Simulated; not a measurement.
**BaMoO3: varying the input**

Aim: change settings of a sound input for BaMoO3 at random, sound and unsound, see how each run ends, and step back from each failure until it runs.

Method: DFT PBE, scalar-relativistic, plane waves, PAW for the reference; the trials change it, as their inputs show.

6 further runs of the same task are left out: 2 for a known fault of the program, 2 that didn't finish, 2 set aside as unsound or not needed.

### Step 1. The system as given

It takes space group Pm-3m (No. 221, cubic). Conventional cell: a = 4.048 Å, b = 4.048 Å, c = 4.048 Å, α = 90.00°, β = 90.00°, γ = 90.00°. Around Ba (site symmetry m-3m) lie 12 O at 2.86 Å. Mo (site symmetry m-3m) has 6 O at 2.02 Å as nearest neighbours. O (site symmetry 4/mmm) has 2 Mo at 2.02 Å and 4 Ba at 2.86 Å as nearest neighbours.

Structure file:

```xyz
5
Lattice="4.0484 0.0000 0.0000 0.0000 4.0484 0.0000 0.0000 0.0000 4.0484" Properties=species:S:1:pos:R:3 pbc="T T T"
Ba    2.0242    2.0242    2.0242
Mo    0.0000    0.0000    0.0000
O     0.0000    2.0242    0.0000
O     0.0000    0.0000    2.0242
O     2.0242    0.0000    0.0000
```

The structure comes from the Materials Project (structure only); it is used as listed.

### Step 2. The reference input

The input, input.yaml:

```yaml
crystal:
  lattice:
    - [4.04839936, 0.0, 0.0]
    - [0.0, 4.04839936, 0.0]
    - [0.0, 0.0, 4.04839936]
  atoms:
    - { symbol: Ba, position: [0.5, 0.5, 0.5] }
    - { symbol: Mo, position: [0.0, 0.0, 0.0], spin: 1.0 }
    - { symbol: O, position: [0.0, 0.5, 0.0] }
    - { symbol: O, position: [0.0, 0.0, 0.5] }
    - { symbol: O, position: [0.5, 0.0, 0.0] }
basis:
  ecutwfc: 420
kpoints:
  mp_grid: { grid: [4, 4, 4] }
hamiltonian:
  xc: pbe
scf:
  occupations: { method: gaussian, width: 0.1 }
  lower_state_search: "off"
output:
  forces: true
  stress: true
  eigenvalues: true
  populations: true
magnetization:
  spin_polarized: true
```

Its results, from an earlier run: -2522.4576 eV/atom at zero smearing, pressure 1.76 GPa, largest force 0.000 eV/Å, no gap on the mesh, in 16 SCF cycles and 10 s.

The inputs are trials, many of them unsound on purpose. Their numbers show the effect of the settings and aren't properties of the material. Energies are extrapolated to zero smearing. Many trials also carry a cap on SCF cycles, which stays when other changes are undone.

### Step 3. Trial 1

The input, input.yaml:

```yaml
crystal:
  lattice:
    - [3.9530584984, 0.0, 0.0]
    - [0.0, 3.9530584984, 0.0]
    - [0.0, 0.0, 3.9530584984]
  atoms:
    - { symbol: Ba, position: [0.5, 0.5, 0.5] }
    - { symbol: Mo, position: [0.0, 0.0, 0.0] }
    - { symbol: O, position: [0.0, 0.5, 0.0] }
    - { symbol: O, position: [0.0, 0.0, 0.5] }
    - { symbol: O, position: [0.5, 0.0, 0.0] }
basis:
  ecutwfc: 420
kpoints:
  mp_grid: { grid: [4, 4, 4] }
hamiltonian:
  xc: pbe
scf:
  occupations: { method: gaussian, width: 0.1 }
output:
  forces: true
  stress: true
  eigenvalues: true
```

On the command line:

```
$ dft run input.yaml --threads 1 --pin off --max-ram 1331MiB --backend cpu --events-out ev --progress --plain --runs-dir out
```

The program printed, shortened:

```text
[...]
SCF converged after 6 iterations
Free energy (F): -12612.035595 eV
[...]
E sigma→0 (E₀):  -12612.030660 eV
Entropy (-TS):   -0.009870 eV (-1.974 meV/atom)
Fermi energy:    15.558995 eV
[...]
--- Forces (eV/Å), atoms counted from 1 ---
  atom   1  Ba     0.00000000    -0.00000000     0.00000000
  atom   2  Mo     0.00000000     0.00000000     0.00000000
  atom   3  O      0.00000000    -0.00000000    -0.00000000
  atom   4  O      0.00000000     0.00000000    -0.00000000
  atom   5  O     -0.00000000    -0.00000000     0.00000000
[...]
--- Stress (GPa, compression-positive) ---
       17.288482      -0.000000       0.000000
        0.000000      17.288482       0.000000
       -0.000000       0.000000      17.288482
  P = ⅓ Tr σ = 17.2885 GPa (172.885 kbar)
--- Band table (eV; the first three rows and the last of 10) ---
  k-point 0: bands = ["-47.1156", "-21.2997", "-21.2997", "-21.2997", "-12.2299", "-4.8520", "-4.5003", "-4.5003", "2.5618", "2.5618", "2.5618", "10.2032", "10.2032", "10.2032", "10.8633", "10.8633", "10.8633", "11.8905", "11.8905", "11.8905", "13.5348", "13.5348", "13.5348", "17.4592", [...]
[...]
```

Run time: 2.9 s. Hardware: 1 thread of an x86-64 CPU, shared host; peak memory 0.33 GiB.

The run converges in 6 SCF iterations on 10 irreducible k-points: energy 51.5 meV per atom above the reference, pressure 17.29 GPa, no gap on the mesh.

### Step 4. Trial 2

The input, input.yaml:

```yaml
crystal:
  lattice:
    - [4.04839936, 0.0, 0.0]
    - [0.0, 4.04839936, 0.0]
    - [0.0, 0.0, 4.04839936]
  atoms:
    - { symbol: Ba, position: [0.743, 1.244, 1.471] }
    - { symbol: Mo, position: [0.243, 0.744, 0.971] }
    - { symbol: O, position: [0.243, 1.244, 0.971] }
    - { symbol: O, position: [0.243, 0.744, 1.471] }
    - { symbol: O, position: [0.743, 0.744, 0.971] }
basis:
  ecutwfc: 270
kpoints:
  mp_grid: { kspacing: 1.2 }
hamiltonian:
  xc: r2scan
scf:
  occupations: { method: gaussian, width: 0.1 }
  n_extra_bands: 2
  eigensolver: { mixed_precision: false }
  max_iter: 69
output:
  forces: true
  stress: true
  eigenvalues: true
```

On the command line:

```
$ dft run input.yaml --threads 1 --pin off --max-ram 1331MiB --backend cpu --events-out ev --progress --plain --runs-dir out
```

The program printed, shortened:

```text
Warning: basis.ecutwfc = 270 eV is below the records' recommended 500 eV, and the density's cutoff is lower with it unless basis.ecutrho_ratio is high enough to keep the records' density cutoff: compare with a run at a higher cutoff
Warning: RAYON_NUM_THREADS=1 ignored (pool sized by the plan → 1); use --threads N
scf.n_extra_bands = 2 over 21 filled bands (N_el = 42.0): the run solves 23 bands
[...]
Pseudopotentials: kind: paw
Pseudopotential: Ba, paw, valence charge 10, recommended cutoff 500 eV (meta_gga), Ba.paw
Pseudopotential: Mo, paw, valence charge 14, recommended cutoff 500 eV (meta_gga), Mo.paw
Pseudopotential: O, paw, valence charge 6, recommended cutoff 500 eV (meta_gga), O.paw
Functional definition: r2SCAN
[...]
Crystal: 5 atoms, lattice volume = 66.351 Å³
Basis set: ecut = 270 eV, 691 PW (Γ), exchange–correlation on 96×96×96 points (64 copies of the dense FFT grid, shifted against one another)
[...]
k-points: 4 of 8
[...]
SCF iter   1: F=—  HF=-12639.753687 eV  |F-HF|=—  |Δ(HF+E_count)|=         —  Δρ=3.30e-2  dr2=2.83e-1  dr2_τ=2.52e-1  ethr=1.77e-3  ⟨swp⟩=5.0  Hψ=378  notcnv=0
[...]
SCF iter   8: F=-12639.857193 eV  HF=-12639.857193 eV  |F-HF|=1.73e-8  |Δ(HF+E_count)|=   8.47e-8  Δρ=6.25e-6  dr2=2.60e-8  dr2_τ=8.34e-10  ethr=2.38e-10  ⟨swp⟩=3.2  Hψ=399  notcnv=0
[...]
SCF converged after 8 iterations
Free energy (F): -12639.857193 eV
[...]
E sigma→0 (E₀):  -12639.832883 eV
Entropy (-TS):   -0.048620 eV (-9.724 meV/atom)
Fermi energy:    14.607059 eV
[...]
--- Forces (eV/Å), atoms counted from 1 ---
  atom   1  Ba     0.00000000    -0.00000000     0.00000000
  atom   2  Mo    -0.00000000     0.00000000    -0.00000000
  atom   3  O      0.00000000    -0.00000000    -0.00000000
  atom   4  O     -0.00000000     0.00000000    -0.00000000
  atom   5  O      0.00000000     0.00000000     0.00000000
[...]
--- Stress (GPa, compression-positive) ---
       -4.300814      -0.000000       0.000000
       -0.000000      -4.300814       0.000000
        0.000000       0.000000      -4.300814
  P = ⅓ Tr σ = -4.3008 GPa (-43.008 kbar)
--- Band table (eV) ---
[... band rows left out ...]
[...]
```

Run time: 5.3 s. Hardware: 1 thread of an x86-64 CPU, shared host; peak memory 0.36 GiB.

The run converges in 8 SCF iterations on 4 irreducible k-points: pressure -4.30 GPa, no gap on the mesh. It warns that the cutoff lies under the recommended one.

### Step 5. Trial 3

input.yaml, as its differences from that of step 2:

```diff
@@ -7,3 +7,3 @@
     - { symbol: Ba, position: [0.5, 0.5, 0.5] }
-    - { symbol: Mo, position: [0.0, 0.0, 0.0], spin: 1.0 }
+    - { symbol: Mo, position: [0.0, 0.0, 0.0] }
     - { symbol: O, position: [0.0, 0.5, 0.0] }
@@ -19,3 +19,3 @@
   occupations: { method: gaussian, width: 0.1 }
-  lower_state_search: "off"
+  max_iter: 100
 output:
@@ -24,4 +24 @@
   eigenvalues: true
-  populations: true
-magnetization:
-  spin_polarized: true
```

On the command line:

```
$ dft run input.yaml --threads 1 --pin off --max-ram 1331MiB --backend cpu --events-out ev --progress --plain --runs-dir out
```

The program printed, shortened:

```text
[...]
SCF converged after 6 iterations
Free energy (F): -12612.293343 eV
[...]
E sigma→0 (E₀):  -12612.288107 eV
Entropy (-TS):   -0.010471 eV (-2.094 meV/atom)
Fermi energy:    14.176982 eV
[...]
--- Forces (eV/Å), atoms counted from 1 ---
  atom   1  Ba     0.00000000    -0.00000000     0.00000000
  atom   2  Mo     0.00000000    -0.00000000    -0.00000000
  atom   3  O      0.00000000     0.00000000     0.00000000
  atom   4  O      0.00000000    -0.00000000    -0.00000000
  atom   5  O      0.00000000    -0.00000000    -0.00000000
[...]
--- Stress (GPa, compression-positive) ---
        1.761825       0.000000       0.000000
        0.000000       1.761825      -0.000000
        0.000000      -0.000000       1.761825
  P = ⅓ Tr σ = 1.7618 GPa (17.618 kbar)
--- Band table (eV; the first three rows and the last of 10) ---
  k-point 0: bands = ["-48.5159", "-22.6307", "-22.6307", "-22.6307", "-13.5319", "-5.8059", "-5.3727", "-5.3727", "1.2819", "1.2819", "1.2819", "9.0049", "9.0049", "9.0049", "9.8986", "9.8986", "9.8986", "10.7367", "10.7367", "10.7367", "12.3449", "12.3449", "12.3449", "15.7444", [...]
[...]
```

It took 3.1 s on 1 thread of an x86-64 CPU, shared host; peak memory 0.34 GiB.

The run converges in 6 SCF iterations on 10 irreducible k-points: the reference's energy to 0.01 meV per atom, pressure 1.76 GPa, no gap on the mesh.

(Continued in part 2 of 2.)
